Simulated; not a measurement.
# How far is PAW off for InSb?

```
CELL_PARAMETERS angstrom
0.00000 3.23910 3.23910
3.23910 0.00000 3.23910
3.23910 3.23910 0.00000
ATOMIC_POSITIONS crystal
In 0.00000 0.00000 0.00000
Sb 0.75000 0.75000 0.75000
```

Atom numbers follow the list: In1, Sb2.

Conventional cell: a = 6.478 Å, b = 6.478 Å, c = 6.478 Å, α = 90.00°, β = 90.00°, γ = 90.00°. Around In (atom 1) lie 4 Sb at 2.81 Å. Sb (atom 2) has 4 In at 2.81 Å as nearest neighbours.

The cell is COD entry 9008853, as deposited and not checked against the literature; nothing was relaxed.

Spin–orbit coupling is left out, though it moves levels of the heavy atoms by tenths of an eV or more.

Methods: DFT, r2SCAN, PAW with the program's default frozen-core files, scalar-relativistic; DFT, r2SCAN, all-electron LAPW, scalar-relativistic.

For PAW: a Γ-centred 9×9×9 k mesh, Fermi–Dirac smearing of 0.05 eV, cutoff 500 eV, no spin polarisation; the PAW files were made with PBE, and the program remakes their frozen cores for this functional. LAPW targets a basis error of 0.25 meV/atom. The runs share mesh, smearing and spin set-up. Plane-wave (PAW) pressures include the program's estimate of the Pulay term.

Stress and pressure are positive in compression.

Levels count from the top of the valence band.

| quantity | PAW | LAPW |
| --- | --- | --- |
| pressure (GPa) | 1.69 | 1.69 |
| band gap (eV) | 0.242 | 0.248 |
| highest filled level at Γ (eV) | 0.000 | 0.000 |
| lowest empty level at Γ (eV) | 0.242 | 0.248 |
| highest filled level at W (eV) | -2.821 | -2.819 |
| lowest empty level at W (eV) | 3.838 | 3.841 |

Timing: of two timed runs behind this (inputs of 2 atoms), the shorter needed 8.6 s of wall time and the longer 21 s, on one thread (processor not recorded). The program was a development build.
